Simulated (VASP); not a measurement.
# Al3Ni5 (Cmmm) in VASP: further runs

The runs below take Al3Ni5 through single point, relaxation of cell and atoms, with PBE.

Everything below comes from runs of VASP 6.6.1. Logs are shortened: lines on timing, memory, paths and dates and some standing lists are left out, and cuts for length are marked.

## (1) The structure

The structure is orthorhombic, space group Cmmm (No. 65). The conventional cell has a = 6.556 Å, b = 7.401 Å, c = 3.725 Å, α = 90.00°, β = 90.00°, γ = 90.00°. Al (site symmetry mmm) is surrounded by 8 Ni at 2.37 to 2.47 Å. Around Al (site symmetry m2m) lie 10 Ni at 2.44 to 2.53 Å and 2 Al at 2.78 Å. Ni (site symmetry mmm) has 8 Ni at 2.47 to 2.60 Å and 4 Al at 2.48 Å as nearest neighbours. Around Ni (site symmetry 2/m) lie 6 Al at 2.47 to 2.49 Å and 6 Ni at 2.47 to 2.63 Å. Around Ni (site symmetry 2mm) lie 6 Al at 2.37 to 2.53 Å and 6 Ni at 2.60 to 2.63 Å.

The cell comes from a database or a generator and needn't be the stable form of this composition.

## (2) Single point, PBE

INCAR reads:

```
PREC = Accurate
ENCUT = 520
EDIFF = 1E-6
ISMEAR = 0
SIGMA = 0.1
LREAL = F
LASPH = T
NELM = 100
ALGO = Normal
ISIF = 2
LWAVE = F
LCHARG = T
GGA = PE
LELF = T
LVHAR = T
NBANDS = 40
```

KPOINTS reads:

```
Automatic mesh
0
Gamma
  4 4 6
```

POSCAR reads:

```
Al3Ni5
1.0
    3.2778490000     -3.7004720000      0.0000000000
    3.2778490000      3.7004720000      0.0000000000
    0.0000000000      0.0000000000      3.7252730000
Al Ni
3 5
Direct
    0.5000000000      0.5000000000      0.0000000000
    0.7787370000      0.2212630000      0.5000000000
    0.2212630000      0.7787370000      0.5000000000
    0.0000000000      0.0000000000      0.0000000000
    0.0000000000      0.5000000000      0.0000000000
    0.5000000000      0.0000000000      0.0000000000
    0.2758920000      0.2758920000      0.5000000000
    0.7241080000      0.7241080000      0.5000000000
```

Potentials or basis: VASP PAW PBE potentials, release 64 (Al, Ni).

Run with:

```sh
$ cat potpaw_PBE.64/Al/POTCAR potpaw_PBE.64/Ni/POTCAR > POTCAR
$ mpirun -np 1 vasp_std > vasp.out
```

OUTCAR:

```text
PREC = Accurate
   ENCUT = 520
   EDIFF = 1E-6
   ISMEAR = 0
   LREAL = F
   LASPH = T
   NELM = 100
   ISIF = 2
   GGA = PE

 ion  position               nearest neighbor table
   1  0.500  0.500  0.000-   7 2.37   8 2.37   7 2.37   8 2.37   5 2.47   6 2.47   6 2.47   5 2.47
                             2 2.78   3 2.78   2 2.78   3 2.78
   2  0.779  0.221  0.500-   7 2.44   8 2.44   4 2.48   4 2.48   6 2.49   5 2.49   5 2.49   6 2.49
                             8 2.53   7 2.53   1 2.78   1 2.78   3 3.28   3 3.31   3 3.31
   3  0.221  0.779  0.500-   7 2.44   8 2.44   4 2.48   4 2.48   6 2.49   5 2.49   5 2.49   6 2.49
                             8 2.53   7 2.53   1 2.78   1 2.78   2 3.28   2 3.31   2 3.31
   4  0.000  0.000  0.000-   5 2.47   6 2.47   5 2.47   6 2.47   2 2.48   3 2.48   2 2.48   3 2.48
                             7 2.60   8 2.60   7 2.60   8 2.60
   5  0.000  0.500  0.000-   1 2.47   4 2.47   4 2.47   1 2.47   2 2.49   3 2.49   3 2.49   2 2.49
                             7 2.63   8 2.63   7 2.63   8 2.63
   6  0.500  0.000  0.000-   1 2.47   4 2.47   1 2.47   4 2.47   2 2.49   3 2.49   3 2.49   2 2.49
                             7 2.63   8 2.63   7 2.63   8 2.63
   7  0.276  0.276  0.500-   1 2.37   1 2.37   3 2.44   2 2.44   2 2.53   3 2.53   4 2.60   4 2.60
                             5 2.63   6 2.63   5 2.63   6 2.63   8 2.94
   8  0.724  0.724  0.500-   1 2.37   1 2.37   3 2.44   2 2.44   2 2.53   3 2.53   4 2.60   4 2.60
                             5 2.63   6 2.63   5 2.63   6 2.63   7 2.94

  LATTYP: Found a base centered orthorhombic cell.
 ALAT       =     6.5556980000
 B/A-ratio  =     1.1289330289
 C/A-ratio  =     0.5682496357

  Lattice vectors:

 A1 = (   3.2778490000,  -3.7004720000,   0.0000000000)
 A2 = (   3.2778490000,   3.7004720000,   0.0000000000)
 A3 = (   0.0000000000,   0.0000000000,   3.7252730000)

Analysis of symmetry for initial positions (statically):
=====================================================================
 Subroutine PRICEL returns:
 Original cell was already a primitive cell.

 Routine SETGRP: Setting up the symmetry group for a
 base centered orthorhombic supercell.

 Subroutine GETGRP returns: Found  8 space group operations
 (whereof  8 operations were pure point group operations)
 out of a pool of  8 trial point group operations.

The static configuration has the point symmetry D_2h.

Analysis of symmetry for dynamics (positions and initial velocities):
=====================================================================
 Subroutine PRICEL returns:
 Original cell was already a primitive cell.

 Routine SETGRP: Setting up the symmetry group for a
 base centered orthorhombic supercell.

 Subroutine GETGRP returns: Found  8 space group operations
 (whereof  8 operations were pure point group operations)
 out of a pool of  8 trial point group operations.

The dynamic configuration has the point symmetry D_2h.

 Subroutine INISYM returns: Found  8 space group operations
 (whereof  8 operations are pure point group operations),
 and found     1 'primitive' translations

----------------------------------------------------------------------------------------

                                     Primitive cell

  volume of cell :      90.3721

  direct lattice vectors                    reciprocal lattice vectors
     3.277849000 -3.700472000  0.000000000     0.152539058 -0.135117898  0.000000000
     3.277849000  3.700472000  0.000000000     0.152539058  0.135117898  0.000000000
     0.000000000  0.000000000  3.725273000     0.000000000  0.000000000  0.268436702

  length of vectors
     4.943459021  4.943459021  3.725273000     0.203776865  0.203776865  0.268436702

  position of ions in fractional coordinates (direct lattice)
     0.500000000  0.500000000  0.000000000
     0.778737000  0.221263000  0.500000000
     0.221263000  0.778737000  0.500000000
     0.000000000  0.000000000  0.000000000
     0.000000000  0.500000000  0.000000000
     0.500000000  0.000000000  0.000000000
     0.275892000  0.275892000  0.500000000
     0.724108000  0.724108000  0.500000000

  ion indices of the primitive-cell ions
   primitive index   ion index
                 1           1
                 2           2
                 3           3
                 4           4
                 5           5
                 6           6
                 7           7
                 8           8

----------------------------------------------------------------------------------------

 KPOINTS: Automatic mesh

Automatic generation of k-mesh.
 Grid dimensions read from file:
 generate k-points for:    4    4    6

 Generating k-lattice:

  Cartesian coordinates                     Fractional coordinates (reciprocal lattice)
     0.038134765 -0.033779475  0.000000000     0.250000000  0.000000000  0.000000000
     0.038134765  0.033779475  0.000000000     0.000000000  0.250000000  0.000000000
[... 71 lines left out ...]
   IVDW    =     0    specifies the selected vdW correction
   LEPSILON=     F    determine dielectric tensor
   LRPA    =     F    only Hartree local field effects (RPA)
 non-spin polarized calculation
 Gauss-broadening in eV      SIGMA  =   0.10
  energy-cutoff  :      520.00
  volume of cell :       90.37
 maximum number of plane-waves:      2452
 NGX is ok and might be reduce to    40
   NGX = 19   NGY = 19   NGZ = 13

 number of electron      58.9999937 magnetization

 Free energy of the ion-electron system (eV)
  ---------------------------------------------------
  ext. energy  EPLUGINS =         0.00000000
  ---------------------------------------------------
  free energy    TOTEN  =       -43.08594722 eV

  energy without entropy =      -43.06211022  energy(sigma->0) =      -43.07402872

 E-fermi :  10.1610     XC(G=0): -12.4975

 val. band max:       10.1559191927   @ k =   0.5000   0.2500   0.3333
 cond. band min:      10.1748348118   @ k =   0.0000   0.0000   0.3333
 fundamental gap:      0.0189156191
 Fermi energy:        10.1610405054

 k-point     1 :       0.0000    0.0000    0.0000
  band No.  band energies     occupation
      1      -0.6617      2.00000
      2       4.1125      2.00000
      3       4.2757      2.00000
      4       5.1528      2.00000
      5       5.7595      2.00000
      6       5.9295      2.00000
[... 32 lines left out ...]
     39      17.1897      0.00000
     40      17.3285      0.00000

 k-point     2 :       0.2500    0.0000    0.0000
  band No.  band energies     occupation
      1      -0.2706      2.00000
      2       2.6563      2.00000
      3       4.6509      2.00000
      4       5.2719      2.00000
      5       5.7567      2.00000
      6       6.2000      2.00000
[... 32 lines left out ...]
     39      17.6221      0.00000
     40      18.4058      0.00000

 k-point     3 :       0.5000    0.0000    0.0000
  band No.  band energies     occupation
      1       0.6666      2.00000
      2       1.1363      2.00000
      3       5.1580      2.00000
      4       5.1649      2.00000
      5       5.6941      2.00000
      6       6.3359      2.00000
[... 32 lines left out ...]
     39      17.5308      0.00000
     40      17.9653      0.00000

 k-point     4 :       0.2500    0.2500    0.0000
  band No.  band energies     occupation
      1       0.2030      2.00000
      2       2.6120      2.00000
      3       3.0161      2.00000
      4       5.5525      2.00000
      5       5.8964      2.00000
      6       6.3709      2.00000
[... 32 lines left out ...]
     39      17.4174      0.00000
     40      18.4718      0.00000
[... 772 lines left out ...]
     39      16.0717      0.00000
     40      16.2138      0.00000

 k-point    23 :       0.2500    0.0000    0.5000
  band No.  band energies     occupation
      1       2.1304      2.00000
      2       2.4804      2.00000
      3       4.1917      2.00000
      4       4.9110      2.00000
      5       5.7834      2.00000
      6       6.1640      2.00000
[... 32 lines left out ...]
     39      15.1385      0.00000
     40      17.1946      0.00000

 k-point    24 :       0.5000    0.0000    0.5000
  band No.  band energies     occupation
      1       2.9180      2.00000
      2       3.1450      2.00000
      3       3.2710      2.00000
      4       3.9418      2.00000
      5       5.8351      2.00000
      6       6.3929      2.00000
[... 32 lines left out ...]
     39      17.5304      0.00000
     40      17.9657      0.00000

 [... further k-points ...]

------------------------ aborting loop because EDIFF is reached ----------------------------------------

  FORCE on cell =-STRESS in cart. coord.  units (eV):
  Direction    XX          YY          ZZ          XY          YZ          ZX
  --------------------------------------------------------------------------------------
  -------------------------------------------------------------------------------------
  Total        4.1533570      3.8573166      3.6324097      0.0000000      0.0000000      0.0000000
  in kB       73.6335398     68.3851336     64.3978314      0.0000000      0.0000000      0.0000000
  external PRESSURE =      68.8055016 kB  Pullay stress =       0.0000000 kB

 VOLUME and BASIS-vectors are now :
 -----------------------------------------------------------------------------
  energy-cutoff  :      520.00
  volume of cell :       90.37
      direct lattice vectors                 reciprocal lattice vectors
     3.277849000 -3.700472000  0.000000000     0.152539058 -0.135117898  0.000000000
     3.277849000  3.700472000  0.000000000     0.152539058  0.135117898  0.000000000
     0.000000000  0.000000000  3.725273000     0.000000000  0.000000000  0.268436702

 POSITION                                       TOTAL-FORCE (eV/Angst)
 -----------------------------------------------------------------------------------
      3.27785      0.00000      0.00000        -0.000000     -0.000000      0.000000
      3.27785     -2.06292      1.86264         0.000000      0.022179      0.000000
      3.27785      2.06292      1.86264         0.000000     -0.022179     -0.000000
      0.00000      0.00000      0.00000         0.000000      0.000000      0.000000
      1.63892      1.85024      0.00000         0.000000      0.000000      0.000000
      1.63892     -1.85024      0.00000        -0.000000      0.000000      0.000000
      1.80866      0.00000      1.86264        -0.005406      0.000000     -0.000000
      4.74703      0.00000      1.86264         0.005406      0.000000      0.000000
 -----------------------------------------------------------------------------------
    total drift:                               -0.000000      0.000000      0.000000

  FREE ENERGIE OF THE ION-ELECTRON SYSTEM (eV)
  ---------------------------------------------------
  free  energy   TOTEN  =       -43.0859472159 eV

  energy  without entropy=      -43.0621102155  energy(sigma->0) =      -43.07402872
```

Run time: 50 s. Hardware: 1 thread of Intel Xeon 6975P-C (Granite Rapids), shared host; peak memory 0.24 GiB.

Results:

| Quantity | Value |
| --- | --- |
| Free energy | -43.0859 eV |
| Pressure | 6.9 GPa |
| Largest force | 0.022 eV/Å |
| Band gap on the k mesh | none (metal or under the smearing width) |

Forces on the atoms (eV/Å):
```
Al   0.000  0.000  0.000
Al   0.000  0.022  0.000
Al   0.000 -0.022  0.000
Ni   0.000  0.000  0.000
Ni   0.000  0.000  0.000
Ni   0.000  0.000  0.000
Ni  -0.005  0.000  0.000
Ni   0.005  0.000  0.000
```

Spin polarisation is off, so any magnetic state and its effect on volume and gap are missing.

## (3) Single point, PBE

This run uses another cell than the first one, of 11.73 Å³/atom, 1.038 times its volume.

INCAR: that of step 2 with these lines changed.

```diff
@@ -11,6 +11,4 @@
 LWAVE = F
-LCHARG = T
+LCHARG = F
 GGA = PE
-LELF = T
-LVHAR = T
 NBANDS = 40
```

KPOINTS reads:

```
regular mesh
0
Gamma
  4 4 6
```

POSCAR reads:

```
Al3Ni5
1.0
    3.3456849311     -3.7361477275      0.0000000000
    3.3456849311      3.7361477275      0.0000000000
    0.0000000000      0.0000000000      3.7525895735
Al Ni
3 5
Direct
    0.5000000000      0.5000000000      0.0000000000
    0.7791023289      0.2208976711      0.5000000000
    0.2208976711      0.7791023289      0.5000000000
    0.0000000000      0.0000000000      0.0000000000
    0.0000000000      0.5000000000      0.0000000000
    0.5000000000      0.0000000000      0.0000000000
    0.2756641692      0.2756641692      0.5000000000
    0.7243358308      0.7243358308      0.5000000000
```

Potentials or basis: VASP PAW PBE potentials, release 64 (Al, Ni).

Run with:

```sh
$ cat potpaw_PBE.64/Al/POTCAR potpaw_PBE.64/Ni/POTCAR > POTCAR
$ mpirun -np 1 vasp_std > vasp.out
```

Wall time 51 s (1 thread of Intel Xeon 6975P-C (Granite Rapids), shared host); peak memory 0.24 GiB.

The run converged. Its results:

| Quantity | Value |
| --- | --- |
| Free energy | -43.1595 eV |
| Pressure | 0.1 GPa |
| Largest force | 0.008 eV/Å |
| Band gap on the k mesh | none (metal or under the smearing width) |

Forces on the atoms (eV/Å):
```
Al   0.000  0.000  0.000
Al   0.000 -0.008  0.000
Al   0.000  0.008  0.000
Ni   0.000  0.000  0.000
Ni   0.000  0.000  0.000
Ni   0.000  0.000  0.000
Ni  -0.007  0.000  0.000
Ni   0.007  0.000  0.000
```

Stress tensor (GPa, compression positive):
```
-0.01  0.00  0.00
 0.00  0.14  0.00
 0.00  0.00  0.19
```

Levels at points of the mesh, in eV from the Fermi level:
```tsv
k point	band 25	band 26	band 27	band 28	band 29	band 30	band 31	band 32	band 33	band 34
(0.00, 0.00, 0.00)	-0.96	-0.79	-0.77	-0.63	-0.57	-0.45	0.13	0.47	1.92	4.14
(0.50, 0.00, 0.00)	-0.92	-0.90	-0.88	-0.65	-0.25	-0.23	1.10	2.07	2.26	3.65
(0.50, 0.50, 0.00)	-1.12	-1.02	-0.96	-0.92	-0.45	3.17	3.31	3.60	3.77	3.84
(0.00, 0.00, 0.50)	-1.47	-1.30	-1.10	-1.00	-0.63	-0.61	-0.27	2.08	2.47	2.71
(0.50, 0.00, 0.50)	-1.31	-1.11	-1.04	-0.99	-0.47	0.74	1.02	1.03	1.04	2.72
(0.50, 0.50, 0.50)	-1.24	-1.20	-1.15	-1.12	-0.94	-0.08	-0.06	0.18	0.21	6.31
```

Spin polarisation is off, so any magnetic state and its effect on volume and gap are missing.

## (4) Relaxation of cell and atoms, PBE

INCAR reads:

```
SYSTEM = Al3Ni5
PREC = Accurate ; ENCUT = 600
EDIFF = 1E-7 ; ISMEAR = 0
SIGMA = 0.1 ; LREAL = .FALSE.
LASPH = .TRUE. ; NELM = 100
ALGO = Fast ; ISIF = 3
LWAVE = .FALSE. ; LCHARG = .FALSE.
GGA = PE ; IBRION = 2
NSW = 60 ; EDIFFG = -0.04
```

KPOINTS reads:

```
Automatic mesh
0
G
  4 4 6
  0 0 0
```

POSCAR reads:

```
Al3Ni5
1.0
    3.2778490000     -3.7004720000      0.0000000000
    3.2778490000      3.7004720000      0.0000000000
    0.0000000000      0.0000000000      3.7252730000
Al Ni
3 5
Direct
    0.5000000000      0.5000000000      0.0000000000
    0.7787370000      0.2212630000      0.5000000000
    0.2212630000      0.7787370000      0.5000000000
    0.0000000000      0.0000000000      0.0000000000
    0.0000000000      0.5000000000      0.0000000000
    0.5000000000      0.0000000000      0.0000000000
    0.2758920000      0.2758920000      0.5000000000
    0.7241080000      0.7241080000      0.5000000000
```

Run with:

```sh
$ cat potpaw_PBE.64/Al/POTCAR potpaw_PBE.64/Ni/POTCAR > POTCAR
$ mpirun -np 1 vasp_std > vasp.out
```

Wall time 2.5 min (1 thread of Intel Xeon 6975P-C (Granite Rapids), shared host); peak memory 0.26 GiB.

It converged, with:

| Item | Value |
| --- | --- |
| Free energy | -43.1560 eV |
| Relaxed volume | 11.73 Å³/atom |
| Relaxed cell | a = 5.007 Å, b = 5.007 Å, c = 3.769 Å, α = 90.00°, β = 90.00°, γ = 96.88° |
| Space group after relaxing (to 0.05 Å) | Cmmm (No. 65) |
| Energy gained by relaxing | 8.9 meV/atom |
| Ionic steps | 3 |
| Pressure after relaxing | 0.0 GPa |
| Largest force after relaxing | 0.024 eV/Å |
| Band gap on the k mesh | none (metal or under the smearing width) |

Forces on the atoms (eV/Å):
```
Al   0.000  0.000  0.000
Al   0.000 -0.024  0.000
Al   0.000  0.024  0.000
Ni   0.000  0.000  0.000
Ni   0.000  0.000  0.000
Ni   0.000  0.000  0.000
Ni  -0.008  0.000  0.000
Ni   0.008  0.000  0.000
```

Stress tensor (GPa, compression positive):
```
 0.40  0.00  0.00
 0.00 -0.04  0.00
 0.00  0.00 -0.42
```

The path:
| step | energy change (eV) | largest force (eV/Å) | pressure (GPa) | volume (Å³) |
| --- | --- | --- | --- | --- |
| 1 | 0.0000 | 0.0221 | 6.85 | 90.37 |
| 2 | -0.0231 | 0.0597 | -4.94 | 96.84 |
| 3 | -0.0710 | 0.0242 | -0.02 | 93.82 |

Final structure:
```yaml
crystal:
  lattice:
    - [3.32196, -3.74672, 0.00000]
    - [3.32196, 3.74672, 0.00000]
    - [0.00000, 0.00000, 3.76909]
  atoms:
    - { symbol: Al, position: [0.50000, 0.50000, 0.00000] }
    - { symbol: Al, position: [0.77866, 0.22134, 0.50000] }
    - { symbol: Al, position: [0.22134, 0.77866, 0.50000] }
    - { symbol: Ni, position: [0.00000, 0.00000, 0.00000] }
    - { symbol: Ni, position: [0.00000, 0.50000, 0.00000] }
    - { symbol: Ni, position: [0.50000, 0.00000, 0.00000] }
    - { symbol: Ni, position: [0.27587, 0.27587, 0.50000] }
    - { symbol: Ni, position: [0.72413, 0.72413, 0.50000] }
```

Levels at points of the mesh, in eV from the Fermi level:
| k point | band 25 | band 26 | band 27 | band 28 | band 29 | band 30 | band 31 | band 32 | band 33 | band 34 |
| --- | --- | --- | --- | --- | --- | --- | --- | --- | --- | --- |
| (0.00, 0.00, 0.00) | -0.99 | -0.87 | -0.76 | -0.63 | -0.61 | -0.48 | 0.13 | 0.49 | 2.09 | 4.07 |
| (0.50, 0.00, 0.00) | -0.92 | -0.90 | -0.88 | -0.66 | -0.20 | -0.19 | 1.15 | 2.02 | 2.21 | 3.64 |
| (0.50, 0.50, 0.00) | -1.11 | -1.01 | -0.95 | -0.95 | -0.48 | 3.10 | 3.23 | 3.60 | 3.74 | 3.80 |
| (0.00, 0.00, 0.50) | -1.46 | -1.28 | -1.09 | -0.99 | -0.62 | -0.62 | -0.28 | 2.08 | 2.46 | 2.70 |
| (0.50, 0.00, 0.50) | -1.29 | -1.11 | -1.03 | -0.99 | -0.47 | 0.73 | 1.00 | 1.02 | 1.04 | 2.77 |
| (0.50, 0.50, 0.50) | -1.26 | -1.21 | -1.12 | -1.12 | -0.94 | -0.07 | -0.06 | 0.14 | 0.18 | 6.32 |

Spin polarisation is off, so any magnetic state and its effect on volume and gap are missing.

## (5) The runs side by side

```tsv
task	cell	cutoff (eV)	gap on the mesh (eV)	pressure (GPa)	largest force (eV/Å)
single point	Cmmm, 11.3 Å³/atom	520	none	6.9	0.02
single point	Cmmm, 11.73 Å³/atom	520	none	0.1	0.01
relaxation of cell and atoms	relaxed	600	none	0.0	0.02
```

Alike in all rows: level PBE; potentials or basis VASP PAW PBE potentials, release 64 (Al, Ni); no spin polarisation; k mesh 4 × 4 × 6; smearing gaussian 0.1 eV.

Absolute energies hang on the potentials; compare differences alone.
